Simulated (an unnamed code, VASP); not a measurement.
## Mg2Ge: VASP beside the unnamed code

INCAR

```
SYSTEM = Mg2Ge
PREC = Accurate
ENCUT = 520
EDIFF = 1E-7
ISMEAR = -1
SIGMA = 0.05
LREAL = .FALSE.
LASPH = .TRUE.
NELM = 60
ALGO = Normal
ISIF = 2
LWAVE = .FALSE.
LCHARG = .FALSE.
GGA = PE
NBANDS = 27
```

File KPOINTS:

```
regular mesh
0
G
  6 6 6
  0 0 0
```

Contents of POSCAR:

```
Mg2Ge
1.0
    0.0000000000      4.0800253403      4.0800253403
    4.0800253403      0.0000000000      4.0800253403
    4.0800253403      4.0800253403      0.0000000000
Ge Mg
2 4
Direct
    0.7500000000      0.7500000000      0.7500000000
    0.5000000000      0.5000000000      0.5000000000
    0.1250000000      0.1250000000      0.6250000000
    0.1250000000      0.6250000000      0.1250000000
    0.6250000000      0.1250000000      0.1250000000
    0.1250000000      0.1250000000      0.1250000000
```

Contents of input.yaml:

```yaml
crystal:
  lattice:
    - [0.0, 4.0800253403, 4.0800253403]
    - [4.0800253403, 0.0, 4.0800253403]
    - [4.0800253403, 4.0800253403, 0.0]
  atoms:
    - { symbol: Ge, position: [0.75, 0.75, 0.75] }
    - { symbol: Ge, position: [0.5, 0.5, 0.5] }
    - { symbol: Mg, position: [0.125, 0.125, 0.625] }
    - { symbol: Mg, position: [0.125, 0.625, 0.125] }
    - { symbol: Mg, position: [0.625, 0.125, 0.125] }
    - { symbol: Mg, position: [0.125, 0.125, 0.125] }
hamiltonian:
  xc: pbe
  pseudopotentials: { kind: paw }
kpoints:
  mp_grid: { grid: [6, 6, 6] }
scf:
  occupations: { method: fermi_dirac, width: 0.05 }
output:
  forces: true
  stress: true
  eigenvalues: true
```

Change from the starting cell: volume scaled by 1.04.

Alike in both runs: task single point; functional PBE; k mesh 6 × 6 × 6; occupations fermi-dirac, width 0.05 eV; no spin polarisation.

|  | VASP | unnamed code |
| --- | --- | --- |
| version | VASP 6.6.1 | unnamed code |
| potentials or method | VASP PAW PBE potentials, release 64 (Ge_d, Mg) | unnamed-code PAW |
| plane-wave cutoff (eV) | 520 | 420 |
| valence electrons in the cell | 36 | 68 |

The unnamed code gave:

```
gap on the k mesh at the Fermi level (eV) : none
pressure (GPa)                            : -1.5
```

Which values does VASP return?

gap on the k mesh at the Fermi level (eV): none; pressure (GPa): -1.6.

A gap of «none» marks a metal or a gap that the smearing closes. The two sets of potentials don't hold the same shells in valence.

Time and hardware:

|  | VASP | unnamed code |
| --- | --- | --- |
| wall time | not given | 4.8 s |
| run on | 1 core | 2 threads |
| processor | Intel Xeon Platinum 8259CL (Skylake/Cascade Lake) | Intel Xeon at 2.5 GHz (Skylake/Cascade Lake) |
| launch command | `mpirun -np 1 vasp_std > vasp.out` | `dft run input.yaml --threads 2 --pin off --max-ram 5120MiB --backend cpu --events-out ev --progress --plain --runs-dir out` |

Each time is that of a single run on a host shared with other jobs, which can slow it. A run may also have computed things that aren't shown. The unnamed code was a development build. These times show the scale of the cost.
